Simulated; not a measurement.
**Sr4Br6O, one structure, two calculations**

Cell: a Materials Project structure (computed, not necessarily an observed phase), taken as it stands.

```cif
data_Sr4Br6O
_symmetry_space_group_name_H-M 'P6_3mc'
_symmetry_Int_Tables_number 186
_cell_length_a 9.9088
_cell_length_b 9.9088
_cell_length_c 7.6041
_cell_angle_alpha 90.000
_cell_angle_beta 90.000
_cell_angle_gamma 120.000
loop_
_atom_site_label
_atom_site_type_symbol
_atom_site_symmetry_multiplicity
_atom_site_Wyckoff_symbol
_atom_site_fract_x
_atom_site_fract_y
_atom_site_fract_z
Sr1 Sr 6 c 0.5987 0.7993 0.4979
Sr3 Sr 2 b 0.3333 0.6667 0.0848
Br9 Br 6 c 0.0688 0.5344 0.7934
Br12 Br 6 c 0.8614 0.7229 0.6128
O O 2 b 0.6667 0.3333 0.8980
```

One atom of each set is listed.

First run. The numbers come from a DFT calculation (PBE, plane waves and PAW, scalar-relativistic, 420 eV cutoff, Γ-centred 3×3×3 k-points, Fermi–Dirac smearing 0.02 eV).

| site | V_zz (10²¹ V/m²) | η |
| --- | --- | --- |
| Sr1 | -8.41 | 0.16 |
| Sr3 | -10.59 | 0.00 |
| Br9 | 5.35 | 0.44 |
| Br12 | -4.13 | 0.19 |
| O | 0.36 | 0.00 |

Second run. The same atoms and settings, except that the functional is r2SCAN and the cutoff is 500 eV.

(1) Given the first result, estimate the second.

Results:

(1) 

```
site    V_zz     η  change of V_zz
 Sr1   -8.70  0.18           -0.29
 Sr3  -10.93  0.00           -0.34
 Br9    5.20  0.45           -0.15
Br12   -3.51  0.39           +0.62
   O    0.43  0.00           +0.07
```

The largest change of V_zz is on Br12, from -4.13 to -3.51. In per cent, |V_zz| changes by +3 on Sr, -15 to -3 on Br (all sites that start above 0.5). Where |V_zz| stays above 0.1, η moves most on Br12, from 0.19 to 0.39.

Without spin–orbit coupling (the program notes it for Sr) the gradients can shift by some per cent, and by up to a factor of two, as the program warns.

Of two timed runs behind this (inputs of 22 atoms), the shorter needed 38 s of wall time and the longer 70 s, on one thread of Intel Xeon 6975P-C (Granite Rapids). Launch command: `dft run input.yaml --threads 1 --pin off --max-ram 2560MiB --backend cpu --events-out ev --progress --plain --runs-dir out`. The hosts were shared with other jobs. The program was a development build.
